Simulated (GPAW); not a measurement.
The system is W.

```
CELL_PARAMETERS angstrom
0.00000 2.03000 2.03000
2.03000 0.00000 2.03000
2.03000 2.03000 0.00000
ATOMIC_POSITIONS crystal
W 0.00000 0.00000 0.00000
```

This isn't the form of W at room conditions, which is bcc.

- Program: GPAW 26.7.0
- Task: relaxation of cell and atoms
- Functional: PBE
- Potentials or basis: GPAW PAW data sets (gpaw-data 1.2.1)
- Cutoff: 600 eV
- Basis: pw
- k mesh: 11 × 11 × 11
- Occupations: fermi-dirac, width 0.05 eV
- Spin: no spin polarisation

At the start: pressure -5.2 GPa; volume 16.73 Å³/atom.

Q: How do energy, volume and symmetry change on relaxing?

A: Over 3 steps the energy falls by 5.1 meV/atom and the volume is 16.43 Å³/atom (-1.8 %); space group Fm-3m (No. 225, to 0.05 Å).

Step by step:
| step | energy change (eV) | largest force (eV/Å) | pressure (GPa) | volume (Å³) |
| --- | --- | --- | --- | --- |
| 1 | 0.0000 | 0.0000 | -5.18 | 16.73 |
| 2 | -0.0048 | 0.0000 | 1.42 | 16.35 |
| 3 | -0.0051 | 0.0000 | -0.03 | 16.43 |

Final structure:
```
W
1.0
     0.00000    2.01767    2.01767
     2.01767    0.00000    2.01767
     2.01767    2.01767    0.00000
W
1
Direct
  0.00000 0.00000 0.00000
```

Caveat: the real-space grid changes only in steps as the cell moves.

The PBE cell relaxation behind this took 27 s on one thread of Arm Neoverse V2. The host was shared with other jobs.
